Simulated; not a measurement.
**La**

```yaml
crystal:
  lattice:
    - [3.79631, 0.00000, 0.00000]
    - [-1.89816, 3.28770, 0.00000]
    - [0.00000, 0.00000, 12.04126]
  atoms:
    - { symbol: La, position: [0.00000, 0.00000, 0.00000] }
    - { symbol: La, position: [0.00000, 0.00000, 0.50000] }
    - { symbol: La, position: [0.33333, 0.66667, 0.25000] }
    - { symbol: La, position: [0.66667, 0.33333, 0.75000] }
```

Atoms are numbered in the order listed.

The cell is the one relaxed in the Materials Project (mp-26), not relaxed further here; entries there can be hypothetical.

Spin–orbit coupling is left out, though it moves levels of the heavy atoms by tenths of an eV or more.

These are results of an electronic-structure code, DFT, r2SCAN, all-electron LAPW, scalar-relativistic, not measurements.

The runs use a Γ-centred 11×11×3 k mesh, Fermi–Dirac smearing of 0.03 eV, basis error target 0.5 meV/atom, no spin polarisation.

* Band gap: none: bands cross the Fermi level, a metal
* Volume per atom: 37.57 Å³

Problem. Give the computed value. Density of states at the Fermi level (0.2 eV bin).

Solution. 5.44 states/eV per cell.

Problem. Predict this quantity. Pressure at this cell.

Solution. -0.13 GPa.

Problem. Stress xx, yy, zz (compression positive): what does the calculation give?

Solution. -0.18, -0.18, -0.04 GPa.

Run time: the run behind this (4 atoms in its input) needed 2.2 min of wall time on one thread (processor not recorded). The program was a development build.
